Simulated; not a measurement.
**PaAs₂ (UAs2-type structure)**

**What was measured.** A cell as deposited of tetragonal PaAs2 (space group P4/nmm), temperature not stated, from the Crystallography Open Database (1978), has a, c = 3.968, 8.127 Å and 21.33 Å³/atom.

Method: PBE, scalar-relativistic; collinear spin; PAW, 420 eV, 8×8×4 k-mesh, Gaussian smearing of 0.05 eV. The datasets are the program's generated set soft_2.

```
CELL_PARAMETERS angstrom
4.01903 0.00000 0.00000
0.00000 4.01903 0.00000
0.00000 0.00000 8.14205
ATOMIC_POSITIONS crystal
Pa 0.50000 0.00000 0.28037
Pa 0.00000 0.50000 0.71963
As 0.50000 0.00000 0.64137
As 0.00000 0.50000 0.35863
As 0.00000 0.00000 0.00000
As 0.50000 0.50000 0.00000
```

The start was a prototype's sites filled with these elements; the Crystallography Open Database holds the compound in this structure.

Magnetic state: non-magnetic, site spin moments none.

The cell above was scaled in volume, and shape and atoms were relaxed at each volume within its symmetry. Energies are counted from the cell above.

The cell is relaxed to zero pressure at this level.

```
V (Å³/atom)  ΔE (meV/atom)  P from the stress (GPa)
     20.714          24.34                     6.84
     21.042          12.50                     4.77
     21.481           3.00                     2.25
     21.919           0.00                    -0.01
     22.358           2.84                    -2.02
     22.796          10.91                    -3.84
     23.454          31.73                    -6.23
     24.111          61.59                    -8.26
```

**Question.** Do the energies and the pressures agree? Compare −ΔE/ΔV between neighbouring points (1 meV/Å³ = 0.1602 GPa) with the mean of their pressures.

**Answer.** 
```json
{"interval (Å³/atom)": "20.71 to 21.04", "−ΔE/ΔV (GPa)": "5.8", "mean P (GPa)": "5.8"}
{"interval (Å³/atom)": "21.04 to 21.48", "−ΔE/ΔV (GPa)": "3.5", "mean P (GPa)": "3.5"}
{"interval (Å³/atom)": "21.48 to 21.92", "−ΔE/ΔV (GPa)": "1.1", "mean P (GPa)": "1.1"}
{"interval (Å³/atom)": "21.92 to 22.36", "−ΔE/ΔV (GPa)": "-1.0", "mean P (GPa)": "-1.0"}
{"interval (Å³/atom)": "22.36 to 22.80", "−ΔE/ΔV (GPa)": "-3.0", "mean P (GPa)": "-2.9"}
{"interval (Å³/atom)": "22.80 to 23.45", "−ΔE/ΔV (GPa)": "-5.1", "mean P (GPa)": "-5.0"}
{"interval (Å³/atom)": "23.45 to 24.11", "−ΔE/ΔV (GPa)": "-7.3", "mean P (GPa)": "-7.2"}
```
They differ by 0.04 GPa at most.

**Question.** What do the two routes give for V0, B0 and B0′?

**Answer.** A third-order Birch–Murnaghan fit of the energies: V0 = 21.92 Å³/atom, B0 = 107 GPa, B0′ = 4.4. A polynomial of P in ln V, with B = −dP/d ln V at P = 0: V0 = 21.92 Å³/atom, B0 = 107 GPa, B0′ = 4.4.

B0·V0 = 106.6 GPa × 21.92 Å³ = 14.59 eV/atom sets the scale: near the minimum ΔE ≈ ½ B0 V0 x², with x = V/V0 − 1, and a pressure of 1.1 GPa squeezes the volume by about 1 %. At the ends of the curve: x = −5.5 % predicts 22.0 meV/atom and the run gives 24.3; x = +10.0 % predicts 73.1 meV/atom and the run gives 61.6. The curve is steeper than the parabola on the compressed side and flatter on the expanded side: the bulk modulus rises with pressure.

**Comparison.** The computed cell (4.019, 8.142 Å, 21.92 Å³/atom) differs from the database's by +2.8 % in volume, about +0.9 % in length. The axes miss by +1.3 %, +0.2 %. PBE usually overestimates volumes by a few per cent. Spin–orbit coupling, left out, also moves the volume of such heavy elements' compounds.

Scalar-relativistic only: spin–orbit splittings of the heavy atoms' levels are missing. The run is a metal.

Time and hardware: 8 of the runs behind this (inputs of 6 atoms) needed 54 to 67 s of wall time each (median 62 s), on 4 threads of Arm Neoverse V2. Launch command: `dft run input.yaml --threads 4 --pin off --max-ram 8192MiB --backend cpu --events-out ev --progress --plain --runs-dir out`. The hosts were shared with other jobs. The program was a development build.
